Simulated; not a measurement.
## Varying the input for Mg₂Sn

The reference input for the program (plane-wave DFT with PAW):

```yaml
crystal:
  lattice:
    - [0.0, 3.3801536934, 3.3801536934]
    - [3.3801536934, 0.0, 3.3801536934]
    - [3.3801536934, 3.3801536934, 0.0]
  atoms:
    - { symbol: Mg, position: [0.25, 0.25, 0.25] }
    - { symbol: Mg, position: [0.75, 0.75, 0.75] }
    - { symbol: Sn, position: [0.0, 0.0, 0.0] }
basis:
  ecutwfc: 420
kpoints:
  mp_grid: { grid: [4, 4, 4] }
hamiltonian:
  xc: pbe
scf:
  occupations: { method: gaussian, width: 0.1 }
output:
  forces: true
  stress: true
  eigenvalues: true
```

Command:

```bash
dft run input.yaml --threads 1 --pin off --max-ram 1331MiB --backend cpu --events-out ev --progress --plain --runs-dir out
```

The run converges in 6 SCF iterations on 8 irreducible k-points: pressure 1.13 GPa, no gap.

These settings were drawn at random to show what each does; none of the numbers is a converged property of the crystal. Each trial's input is given as a difference from the reference's; energies are extrapolated to zero smearing where there is one, and pressure is positive in compression. Charged cells sit in a uniform background, and their pressures hang on that convention.

Trial 1:

```diff
 kpoints:
-  mp_grid: { grid: [4, 4, 4] }
+  mp_grid: { grid: [2, 2, 2] }
 scf:
+  n_extra_bands: 3
+  self_checks: high
```

The run converges in 7 SCF iterations on 3 irreducible k-points: energy 619 meV per atom above the reference, pressure 4.00 GPa, no gap.

Trial 2:

```diff
 kpoints:
+  band_path: { path: [VBM, CBM], npoints: 5 }
```

The run converges in 6 SCF iterations on 8 irreducible k-points: the reference's energy to 0.01 meV per atom, pressure 1.13 GPa, no gap.

Trial 3:

```diff
 basis:
-  ecutwfc: 420
+  ecutwfc: "34 Ry"
 kpoints:
-  mp_grid: { grid: [4, 4, 4] }
+  mp_grid: { grid: [1, 1, 1] }
 hamiltonian:
-  xc: pbe
+  xc: rpbe
+  dispersion: d3bj
 scf:
-  occupations: { method: gaussian, width: 0.1 }
+  occupations: { method: fixed }
+  eigensolver: { kind: davidson }
+  convergence: { dr2_threshold: "1e-8 eV" }
+  max_iter: 87
+relax:
+  adjacent_minimum: "off"
+  f_tol: 0.007
+  max_steps: 5
+  cell: { fix: [volume] }
```

The program refuses the input:

```text
Error: inconsistent input (relax.cell.fix, crystal.symmetry): fixing [volume] (`angles` and `shape` written out) leaves nothing of the cell free to relax: remove `relax.cell` for a fixed-cell relaxation, or fix less. These quantities alone would leave part of the cell free, but the crystal's symmetry holds that part …
```

Next try, with these keys changed back:

```diff
-relax:
-  adjacent_minimum: "off"
-  f_tol: 0.007
-  max_steps: 5
-  cell: { fix: [volume] }
```

The run converges in 9 SCF iterations on 1 irreducible k-point: pressure 1.21 GPa, gap on the sampled k-points 1.90 eV (the reference is a metal, so it comes from the sampling or the changed settings). It warns that the SCF threshold is loose for the stress.

Trial 4:

```diff
 basis:
-  ecutwfc: 420
+  ecutwfc: 260
 scf:
+  mixing: { beta: 0.5, ndim: 20 }
+  initial_density: { chi_scale: 0, normalization: atom }
+  max_iter: 78
```

The run converges in 7 SCF iterations on 8 irreducible k-points: energy 196 meV per atom above the reference, pressure 1.18 GPa, no gap. It warns that the cutoff lies under the recommended one, 420 eV for these potentials.

Trial 5:

```diff
+total_charge: 2
 basis:
+  precision: mixed
 kpoints:
-  mp_grid: { grid: [4, 4, 4] }
+  mp_grid: { kspacing: 0.63 }
 hamiltonian:
-  xc: pbe
+  xc: lda
 scf:
+  lower_state_search: "off"
+  convergence: { dr2_threshold: "1e-12 eV" }
+  max_iter: 57
```

The program refuses the input:

```text
Error: YAML parse error: error: line 13 column 14: unknown variant `mixed`, expected one of auto, f64
```

Next try, with these keys changed back:

```diff
 basis:
-  precision: mixed
```

The run converges in 13 SCF iterations on 4 irreducible k-points: pressure 9.82 GPa (with the neutralising background of the charged cell), no gap.

Trial 6:

```diff
 basis:
+  xc_grid: 3
 scf:
-  occupations: { method: gaussian, width: 0.1 }
+  occupations: { method: fixed }
+  max_iter: 80
```

The run converges in 6 SCF iterations on 8 irreducible k-points: energy 5.42 meV per atom above the reference, pressure 0.84 GPa, no gap. It warns that bands overlap at the filling; that the bands looked metallic on the way.

Wall times with 3 atoms in the input, where recorded: RPBE+D3(BJ) single point, 2.3 s; LDA single point, 3 s; PBE single point (5 runs), 1.8 to 18 s each. They ran on one thread (processor not recorded). This isn't a like-for-like benchmark. The program was a development build.
